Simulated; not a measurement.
**CoTc under changes of volume**

One of the cells (12.645 Å³/atom); the others are scaled copies at fixed shape and fractional positions:

```
Tc Co
1.0
     2.65829    0.00000    0.00000
    -1.32915    2.30215    0.00000
     0.00000    0.00000    4.13265
Tc Co
1 1
Direct
  0.33333 0.66667 0.50000
  0.00000 0.00000 0.00000
```

The cell comes from a database or a generator and needn't be the stable form of this composition.

| Quantity | Value |
| --- | --- |
| Program | unnamed code |
| Functional | PBE |
| Potentials or basis | built-in PAW earlier set |
| Cutoff | 500 eV (not typed: the program's choice for these potentials) |
| k mesh | 11 × 11 × 7 |
| Occupations | fermi-dirac, width 0.05 eV |
| Spin | collinear spin, ferromagnetic start |
| Starting moments | [0.0, 2.0] μB |

```tsv
volume (Å³/atom)	energy over the lowest point (meV/atom)	pressure (GPa)	moment (μB per cell)
11.887	27.86	15.6	0.13
12.140	8.84	8.7	0.19
12.393	0.00	2.7	0.28
12.645	0.11	-2.6	0.38
12.898	?	?	?
13.151	22.78	-11.3	0.56
13.404	43.73	-15.0	0.64
```

Task: What does the run at 12.898 Å³/atom give?

Result: Energy over the lowest point 8.03 meV/atom; pressure -7.2 GPa; moment 0.48 μB per cell.

Worked out: A Birch-Murnaghan fit of order 3 (a polynomial in V^(-2/3)) to the other rows has its minimum at 12.52 Å³/atom with B0 = V·E''(V) = 263 GPa and B' = 5.3 at fixed shape and positions, which overstates the stiffness. It gives 7.98 meV/atom at 12.898 Å³/atom, against the run's 8.03, and -dE/dV = -7.3 GPa, against -7.2. A parabola through the other rows of the moment, of slope 0.356 μB per Å³/atom there, gives 0.46 μB, against the run's 0.48.

Energies are extrapolated to zero smearing.

Caveats: the starting moments weren't kept (some runs).

Cost: 7 timed runs behind this (PBE single point; inputs of 2 atoms) needed 5.5 to 13 s of wall time each (median 6.3 s), on 2 threads of AMD EPYC 7B13 (Zen 3). Launch command: `dft run input.yaml --threads 2 --pin off --max-ram 5120MiB --backend cpu --events-out ev --progress --plain --runs-dir out`. The hosts were shared, and the program was a development build.
